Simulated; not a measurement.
Cells of relaxed bulk AlNi3 (Pm-3m, 11.34 Å³/atom, gap on the mesh 0.00 eV) whose upper half is shifted onto another sublattice; atoms and the cell's height are relaxed. Energies are the mean of the cell's two boundaries over the bulk on a matched mesh.

The calculation used DFT PBE, scalar-relativistic, plane waves, PAW.

Cutoff 420 eV, Gaussian smearing of 0.10 eV, energies at zero smearing, symmetry of each start kept, collinear spin where a moment is listed.

| start | atoms | k mesh | boundary energy (mJ/m²) | boundary energy on a denser mesh (mJ/m²) | excess width (Å) | gap on the mesh (eV) | size of the moment (μB per cell) | denser mesh |
| --- | --- | --- | --- | --- | --- | --- | --- | --- |
| (001), shift by [0.5, 0.5, 0] of the cube | 16 | 10×10×3 | 164 | 164 | -0.06 | 0 | 0.24 | 16×16×6 |
| (001), shift by [0.5, 0, 0.5] of the cube | 16 | 10×10×3 | 332 | - | 0.05 | 0 | 2.28 | - |

Small energy differences in metals hang on the k mesh (about 10 mJ/m² or 1 to 2 meV/atom on the mesh of the relaxation).

Of two of the runs behind this (PBE cell relaxation; inputs of 4 to 16 atoms), the shorter took 1.7 min of wall time and the longer 6.5 min, on 1 to 4 threads of Arm Neoverse V1. The hosts were shared, and the program was a development build.
